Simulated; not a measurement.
A trial cell of MnGa₄, before relaxation:

```yaml
crystal:
  lattice:
    - [4.71339, 0.00000, 0.00000]
    - [0.00000, 4.71339, 0.00000]
    - [0.00000, 0.00000, 4.30233]
  atoms:
    - { symbol: Mn, position: [0.00000, 0.00000, 0.00000] }
    - { symbol: Ga, position: [0.78191, 0.50000, 0.00000] }
    - { symbol: Ga, position: [0.21809, 0.50000, 0.00000] }
    - { symbol: Ga, position: [0.50000, 0.78191, 0.00000] }
    - { symbol: Ga, position: [0.50000, 0.21809, 0.00000] }
```

These are results of an electronic-structure code, DFT PBE, scalar-relativistic, plane waves, PAW, not measurements. Cutoff 420 eV, Gaussian smearing, Γ-centred meshes. Cell and atoms relax first on a coarse mesh and then on a finer one. In between, the cell is made exact in the group found at 0.06 Å. In metals the finer mesh still leaves noise of several meV/atom or more. The steps can't lower the symmetry of their start. Collinear spin, starting moments Mn 4.0 μB.

A guess keeps its type if space group and coordination stay and the shape of the cell changes little (axis ratios within about 15 %, angles within 6°); the volume may change.

Question: Does this structure survive the relaxation?

Answer: It doesn't keep its type. The symmetry stays P4/mmm (No. 123). The volume per atom grows by 8.1 %, from 19.1 to 20.7 Å³. The shortest distance goes from 1.88 Å (Ga–Ga) to 2.44 Å (Ga–Ga). The ratio c/a of the conventional cell changes by a factor of 0.52. Counting neighbours within 15 % of an atom's shortest distance, the start has Ga 3, Mn 8 and the end Ga 3, Mn 10. In detail, at the end around Mn lie 2 Mn at 2.84 Å and 8 Ga at 3.25 Å; Ga has 3 Ga at 2.44–2.54 Å, 2 Ga at 2.84 Å and 2 Mn at 3.25 Å.

```yaml
crystal:
  lattice:
    - [6.03400, 0.00000, 0.00000]
    - [0.00000, 6.03400, 0.00000]
    - [0.00000, 0.00000, 2.83878]
  atoms:
    - { symbol: Mn, position: [0.00000, 0.00000, 0.00000] }
    - { symbol: Ga, position: [0.79802, 0.50000, 0.00000] }
    - { symbol: Ga, position: [0.20198, 0.50000, 0.00000] }
    - { symbol: Ga, position: [0.50000, 0.79802, 0.00000] }
    - { symbol: Ga, position: [0.50000, 0.20198, 0.00000] }
```

Energies over the elements count from the elements' standard structures at the same level, with no fitted energy shifts.

Question: At what energy does it end?

Answer: +0.42 eV/atom. It can't be a ground state, since the elements alone are lower.

The last run used collinear spin, a 6×6×12 mesh (in the run's order of axes) for its 5-atom cell and Gaussian smearing of 0.10 eV. Another magnetic order may lie lower. A structure relaxed within its symmetry needn't be a true minimum. Another cell of MnGa4 relaxed alike, in Im-3m (a Materials Project cell), lies 0.58 eV/atom lower, so this cell isn't the stable form at this level.

Wall-clock times with 5 atoms in the input, where recorded: PBE single point, 4.5 s; PBE cell relaxation (4 runs), 32 to 79 s each. They ran on one thread of AMD EPYC 9R45 (Zen 5). Launch command: `dft run input.yaml --threads 1 --pin off --max-ram 2560MiB --backend cpu --events-out ev --progress --plain --runs-dir out`. Each time covers all that its run computed. The hosts were shared, and the program was a development build.
